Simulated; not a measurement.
**AlN: do energies and stresses tell the same story?**

The calculation used DFT PBE, scalar-relativistic, plane waves, PAW.

Cutoff 420 eV; k points 9×9×6 on the computed 4-atom cell (Γ-centred); Gaussian smearing, width 0.02 eV; no spin polarisation.

Relaxed cell: P6_3mc, a = 3.130 Å, b = 3.130 Å, c = 5.018 Å, α = 90.00°, β = 90.00°, γ = 120.00°, 4 atoms in the primitive cell.

Energies at zero smearing and pressures from the stress tensor, at volumes with shape and atoms relaxed:
```csv
V (Å³/atom),E − E(first) (meV/atom),P (GPa)
9.368,0.00,31.43
9.687,-52.82,21.78
10.007,-87.71,13.43
10.326,-107.13,6.24
10.645,-113.19,0.00
10.965,-107.73,-5.37
11.284,-92.26,-10.02
11.710,-58.48,-15.23
```

**Question.** Check P = −dE/dV between neighbouring volumes, and get the bulk modulus from the pressures alone.

**Answer.** With 1 eV/Å³ = 160.2 GPa:
```csv
middle V (Å³/atom),−ΔE/ΔV (GPa),mean P (GPa)
9.527,26.499,26.605
9.847,17.503,17.609
10.166,9.743,9.838
10.486,3.043,3.123
10.805,-2.741,-2.686
11.124,-7.761,-7.696
11.497,-12.711,-12.625
```

The two differ by 0.11 GPa at most. The mean of two end pressures misses the average over a step by about ΔV² P″/12, up to 0.12 GPa here; with that taken off 0.01 GPa remains. Around V = 10.645 Å³/atom, the two neighbours give B = −V ΔP/ΔV = 10.645 × 11.62 / 0.639 = 193.6 GPa, against B0 = 192.5 GPa from the Birch–Murnaghan fit of the energies.

Wall time of the runs with 4 atoms in the input, where recorded: PBE fixed-volume relaxation (4 runs), 8 to 13 s each; PBE cell relaxation, 22 s; PBE single point, 46 s. They ran on one thread of Arm Neoverse V2. Each time covers all that its run computed. The hosts were shared with other jobs. The program was a development build.
